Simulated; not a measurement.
NiI2: the effect of functional

Crystal: NiI2.

```xyz
3
Lattice="1.9716 1.1383 6.6308 -1.9716 1.1383 6.6308 0.0000 -2.2766 6.6308" Properties=species:S:1:pos:R:3 pbc="T T T"
I     0.0000    0.0000   14.9193
I     0.0000    0.0000    4.9731
Ni    0.0000    0.0000    0.0000
```

The cell isn't the ideal one: volume scaled by 1.04.

Alike in all runs:

* Program: an electronic-structure code
* Task: single point
* Potentials or basis: all-electron LAPW, scalar-relativistic
* Cutoff: 216 eV (chosen from the basis error)
* Basis error allowed: 0.002 eV/atom
* k mesh: 8 × 8 × 8
* Occupations: fermi-dirac, width 0.05 eV
* Spin: collinear spin, ferromagnetic start
* Starting moments: [0.0, 0.0, 1.0] μB

```csv
functional,gap on the mesh (eV),pressure (GPa),moment (μB),largest force (eV/Å)
LDA,none,-6.5,1.84,1.29
PBEsol,?,?,?,?
r2SCAN,0.90,-1.4,2.00,0.90
```

**Question.** What does the run with functional PBEsol give?

**Answer.** gap on the mesh none; pressure -4.5 GPa; moment 1.96 μB; largest force 1.15 eV/Å.

Caveats: semilocal functionals often make such compounds metallic where correlation or magnetic order opens a gap, which also shifts bond lengths (some runs); forces of over 1 eV/Å show positions far from the minimum, so gaps and moduli don't describe the material at rest (some runs); spin-orbit coupling is left out, which moves the levels of the heavy elements (some runs).

A k mesh can miss the band edges.

A gap of «none» marks a metal or a gap under the smearing width.

Wall-clock times with 3 atoms in the input: LDA single point, 23 s; PBEsol single point, 25 s; r2SCAN single point, 31 s. They ran on 4 threads of AMD EPYC 7R43 (Zen 3). Launch command: `dft run input.yaml --threads 4 --pin off --max-ram 12288MiB --backend cpu --events-out ev --progress --plain --runs-dir out`. This isn't a like-for-like benchmark. The hosts were shared, and the program was a development build.
